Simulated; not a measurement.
How the vibrations of MnS change with volume

Level of theory: DFT PBEsol, scalar-relativistic, plane waves, PAW. Plane waves to 420 eV; Γ-centred k mesh 14×14×14; Gaussian smearing of 0.20 eV. Collinear spin, site moments 3.9, 0.1 μB. Phonons by linear response, acoustic sum rule imposed.

The cell, relaxed at this level:
```cif
data_structure
_symmetry_space_group_name_H-M 'F-43m'
_symmetry_Int_Tables_number 216
_cell_length_a 5.4589
_cell_length_b 5.4589
_cell_length_c 5.4589
_cell_angle_alpha 90.000
_cell_angle_beta 90.000
_cell_angle_gamma 90.000
_cell_volume 162.67
loop_
_atom_site_label
_atom_site_type_symbol
_atom_site_symmetry_multiplicity
_atom_site_Wyckoff_symbol
_atom_site_fract_x
_atom_site_fract_y
_atom_site_fract_z
_atom_site_occupancy
Mn1 Mn 4 a 0.00000 0.00000 0.00000 1
S1 S 4 c 0.25000 0.25000 0.25000 1
```

In a metal, frequencies depend on the k mesh and the smearing, soft modes most. A semilocal functional can close a gap that the real compound has.

Cells at 0.98 and 1.02 times the equilibrium volume were relaxed in shape and atoms as far as symmetry leaves them free; γ = −d ln ν / d ln V, modes matched by rank.

Task: Give the optical frequencies at Γ (cm⁻¹) at the three volumes and the mode Grüneisen parameters.

Result:
| 0.98 V | V | 1.02 V | γ | degeneracy |
| --- | --- | --- | --- | --- |
| 298 | 290 | 282 | 1.38 | 3 |

Task: What pressures hold the two strained cells, and what bulk modulus follows?

Result: 0.55 GPa at 0.98 V and -0.57 GPa at 1.02 V, so B = −dP/d ln V ≈ 28 GPa.

This zinc-blende form isn't the usual stable structure of the compound.

Wall times, where recorded: PBEsol single point (2 runs, 2 atoms), 20 s each; PBEsol cell relaxation (2 atoms), 55 s; PBEsol phonon run (3 runs), 93 s to 1.9 min each. They ran on one thread of Arm Neoverse V1 or Arm Neoverse V2. Launch command: `dft run input.yaml --threads 1 --pin off --max-ram 3072MiB --backend cpu --events-out ev --progress --plain --runs-dir out`. This isn't a like-for-like benchmark. The hosts were shared, so the times are rough. The program was a development build.
